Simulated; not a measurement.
TlF (started from an entry of an open crystallographic database), relaxed with r2SCAN+rVV10, was run in a PAW code under altered settings. All numbers are computed, without spin polarisation but where a row says otherwise.

```
CELL_PARAMETERS angstrom
-1.94872 1.94872 2.75708
1.94872 -1.94872 2.75708
1.94872 1.94872 -2.75708
ATOMIC_POSITIONS crystal
Tl 0.00000 0.00000 0.00000
F 0.50000 0.50000 0.00000
```

The base run's other keys:
```yaml
kpoints:
  mp_grid: { grid: [4, 4, 4] }
hamiltonian:
  xc: hse06
scf:
  occupations: { method: fixed }
  n_extra_bands: 4
```

It takes 11 iterations with 869 plane waves at 420 eV and 13 k points, and leaves a mean stress of +3.08 GPa. The gap over this mesh is 2.861 eV. It ran on 4 threads of Arm Neoverse N1 (shared host).

Outcomes, with energy and stress as changes against the base:
```tsv
setting	outcome	ΔF (meV/atom)	Δ mean stress (GPa)	gap on the mesh (eV)	iterations	wall time
PBE hybrid, exx coeff 0.05, unscreened	converged	–	+0.5	2.247	9	7.7 s
PBE hybrid, exx coeff 0.05, omega 0.1 1/Å	converged	–	+0.5	2.175	9	8 s
PBE hybrid, exx coeff 0.3, omega 0.3 1/Å	converged	–	-0.1	2.821	12	9.6 s
PBE hybrid, exx coeff 0.4, unscreened	converged	–	-0.6	4.518	15	9.4 s
PBE hybrid, exx coeff -0.2, omega 0.3 1/Å	refused	–	–	–	–	0.04 s
scf.mixing.beta: 0.05	converged	0.0	0.0	2.861	13	9.6 s
```
A dash marks a value that wasn't obtained or can't be compared. Stress is positive in compression. The base took 9.6 s.

- PBE hybrid, exx coeff 0.05, unscreened. That is 5 % exact exchange, at all ranges, against HSE06's 25 % screened at 0.208 1/Å. The mean stress moves by +0.5 GPa and the gap on the mesh by -0.614 eV (to 2.247). Totals of different functionals aren't comparable.
- PBE hybrid, exx coeff 0.05, omega 0.1 1/Å. That is 5 % exact exchange, screened with ω = 0.1 1/Å, against HSE06's 25 % screened at 0.208 1/Å. The mean stress moves by +0.5 GPa and the gap on the mesh by -0.686 eV (to 2.175). Totals of different functionals aren't comparable. The program warns that on this mesh the truncation of the exchange isn't bounded, so part of the change can be an error of the mesh.
- PBE hybrid, exx coeff 0.3, omega 0.3 1/Å. That is 30 % exact exchange, screened with ω = 0.3 1/Å, against HSE06's 25 % screened at 0.208 1/Å. The mean stress moves by -0.1 GPa and the gap on the mesh by -0.040 eV (to 2.821). Totals of different functionals aren't comparable.
- PBE hybrid, exx coeff 0.4, unscreened. That is 40 % exact exchange, at all ranges, against HSE06's 25 % screened at 0.208 1/Å. The mean stress moves by -0.6 GPa and the gap on the mesh by +1.657 eV (to 4.518). Totals of different functionals aren't comparable.
- PBE hybrid, exx coeff -0.2, omega 0.3 1/Å. The program doesn't start. Error: invalid value for `hamiltonian.xc.exx.coeff`: must be finite and in (0, 1]; got -0.2

Within 1 meV an atom, 0.1 GPa and 0.005 eV of the base stay: scf.mixing.beta: 0.05.

Spin-orbit coupling is left out; in compounds of Pb, Bi, Tl or Hg it can lower a gap by up to about 1 eV, split its edges or invert the bands.

The program warns that its thresholds are loose for a hybrid's stress.

The meshes of the hybrids are coarse, so their gaps aren't converged to the digits shown.
